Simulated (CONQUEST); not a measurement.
Crystal: GaIr.

```
Ir Ga
1.0
     3.00400    0.00000    0.00000
     0.00000    3.00400    0.00000
     0.00000    0.00000    3.00400
Ir Ga
1 1
Direct
  0.50000 0.50000 0.50000
  0.00000 0.00000 0.00000
```

| Property | Result |
| --- | --- |
| Program | CONQUEST 1.3 |
| Task | single point |
| Functional | PBE |
| Potentials or basis | PseudoDojo NC PBE, DZP, grid cutoff 120 Ha |
| k mesh | 9 × 9 × 9 |
| Occupations | fermi-dirac, width 0.05 eV |
| Spin | no spin polarisation |

On this cell: pressure 17.5 GPa; largest force zero by symmetry; band gap on the k mesh none (metal or under the smearing width).

The same run follows on a disturbed copy (atoms moved at random, drawn with an rms of 0.05 Å):

```
Ir Ga
1.0
     3.00400    0.00000    0.00000
     0.00000    3.00400    0.00000
     0.00000    0.00000    3.00400
Ir Ga
1 1
Direct
  0.48150 0.50053 0.49337
  0.98297 0.98472 0.00584
```

Question: What changes?

Answer: The energy (extrapolated to zero smearing) moves by +6.5 meV/atom; pressure 17.9 GPa; largest force 0.492 eV/Å; band gap on the k mesh none (metal or under the smearing width).

Forces in eV/Å, atoms in the order of the input:
```
Ir   0.044 -0.373  0.277
Ga  -0.039  0.374 -0.317
```

Stress tensor (GPa, compression positive):
```
18.07 -0.04 -0.08
-0.04 17.78 -0.45
-0.08 -0.45 17.81
```

The forces don't sum to zero, so they hold noise of the program's grid.

Caveats: the basis of atomic orbitals isn't converged, which shifts pressures, moduli and gaps; so large a pressure means that the cell lies far from this level's equilibrium, or that cutoff or potentials fall short (some runs).

Cost: of two timed runs behind this (PBE single point), the shorter took 82 s of wall time and the longer 83 s, on one thread of Intel Xeon 6975P-C (Granite Rapids). Launch command: `Conquest`. The hosts were shared, so the times are rough.
